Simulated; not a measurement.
## Guessed and relaxed cells of AlNi

A trial structure of AlNi was built thus: species swapped into a database cell of WC (P-6m2, No. 187), with Al on the W sites and Ni on the C sites. Its size is a rough estimate.

start.cif

```cif
data_structure
_symmetry_space_group_name_H-M 'P 1'
_symmetry_Int_Tables_number 1
_cell_length_a 2.9077
_cell_length_b 2.9077
_cell_length_c 2.8378
_cell_angle_alpha 90.000
_cell_angle_beta 90.000
_cell_angle_gamma 120.000
_cell_volume 20.78
loop_
_atom_site_label
_atom_site_type_symbol
_atom_site_fract_x
_atom_site_fract_y
_atom_site_fract_z
_atom_site_occupancy
Al1 Al 0.00000 0.00000 0.00000 1
Ni1 Ni 0.66667 0.33333 0.50000 1
```

The calculation used an electronic-structure code, DFT PBE, scalar-relativistic, plane waves, PAW. Cutoff 420 eV, Gaussian smearing, Γ-centred meshes. Cell and atoms relax first on a coarse mesh and then on a finer one. In between, the cell is made exact in the group found at 0.06 Å. In metals the finer mesh still leaves noise of several meV/atom or more. The steps can't lower the symmetry of their start. Collinear spin, starting moments Ni 2.0 μB; they died out on the coarse mesh, so the last step has no spin.

end.cif

```cif
data_structure
_symmetry_space_group_name_H-M 'P 1'
_symmetry_Int_Tables_number 1
_cell_length_a 2.7587
_cell_length_b 2.7587
_cell_length_c 3.8182
_cell_angle_alpha 90.000
_cell_angle_beta 90.000
_cell_angle_gamma 120.000
_cell_volume 25.16
loop_
_atom_site_label
_atom_site_type_symbol
_atom_site_fract_x
_atom_site_fract_y
_atom_site_fract_z
_atom_site_occupancy
Al1 Al 0.00000 0.00000 0.00000 1
Ni1 Ni 0.66667 0.33333 0.50000 1
```

The symmetry stays P-6m2 (No. 187). The volume per atom grows by 21.1 %, from 10.4 to 12.6 Å³. The shortest distance goes from 2.20 Å (Al–Ni) to 2.49 Å (Al–Ni). The ratio c/a of the conventional cell changes by a factor of 1.42. The energy falls by about 0.70 eV/atom (the start's value is from the coarse mesh).

```
Volume per atom                             : 12.58 Å³
Density                                     : 5.65 g/cm³
Energy over the elements                    : −0.47 eV/atom
Gap on the 24×24×14 mesh of the 2-atom cell : 0 eV (a metal)
```

Energies over the elements count from the elements' standard structures at the same level, with no fitted energy shifts.

The last run used Gaussian smearing of 0.10 eV. Trial moments died out on the coarse mesh, so the last step has no spin; another magnetic start might hold. Symmetry constrained the relaxation, so the result can be a saddle point. In all, the 4 runs took 5.1 min on 1 thread of Intel(R) Xeon(R) Processor @ 2.70GHz (shared host). Another cell of AlNi relaxed alike, in Pm-3m (a Materials Project cell), lies 186 meV/atom lower, so this cell isn't the stable form at this level.
